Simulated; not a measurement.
Starting structure, W put at a hollow Si-Co-Si site (CoSi₂, Fm-3m (No. 225), (1 1 0) face):

```
CELL_PARAMETERS angstrom
3.75651 0.00000 0.00000
0.00000 5.31251 0.00000
0.00000 0.00000 24.63477
ATOMIC_POSITIONS crystal
Co 0.50000 0.50000 0.34504
Si 0.00000 0.75000 0.34504
Si 0.00000 0.25000 0.34504
Co 0.00000 0.00000 0.42128
Si 0.50000 0.25000 0.42128
Si 0.50000 0.75000 0.42128
Co 0.50000 0.50000 0.49688
Si 0.00000 0.75201 0.49850
Si 0.00000 0.24799 0.49850
Co 0.00000 0.00000 0.57451
Si 0.50000 0.24932 0.57177
Si 0.50000 0.75068 0.57177
W 0.33333 0.00000 0.68005
```

All numbers below come from DFT PBEsol, scalar-relativistic, plane waves, PAW. Plane waves to 420 eV, a k mesh through Γ of 8×6×1 on the computed 13-atom cell and Gaussian smearing (0.10 eV); collinear spin from starting moments 0 0 0 0 0 0 0 0 0 0 0 0 4 μB. A dipole correction removes the field between periodic images along c.

Atoms 1, 2, 3, 4, 5, 6 (counted from 1) are held. The cell is fixed. Force threshold 0.03 eV/Å.

Question: Where does it end?

Answer: The energy falls by 2.782 eV in 10 steps, to:

```xyz
13
Lattice="3.7565 0.0000 0.0000 0.0000 5.3125 0.0000 0.0000 0.0000 24.6348" Properties=species:S:1:pos:R:3 pbc="T T T"
Co    1.8783    2.6563    8.5000
Si    0.0000    3.9844    8.5000
Si    0.0000    1.3281    8.5000
Co    0.0000    0.0000   10.3783
Si    1.8783    1.3281   10.3783
Si    1.8783    3.9844   10.3783
Co    1.8770    2.6563   12.2868
Si   -0.0012    4.0316   12.2733
Si   -0.0012    1.2809   12.2733
Co   -0.0024    0.0000   14.3424
Si    1.8764    1.4390   14.0962
Si    1.8764    3.8735   14.0962
W     1.8753    0.0000   15.8841
```

The end is the local minimum or symmetric point that this start leads to. The slab is only 5.6 Å thick, so the energy isn't converged with thickness.

Spin-orbit coupling is left out, which matters for the bands of heavy elements.

Cost: 1 run of about 40 core-minutes, on Arm Neoverse V2 (shared hosts).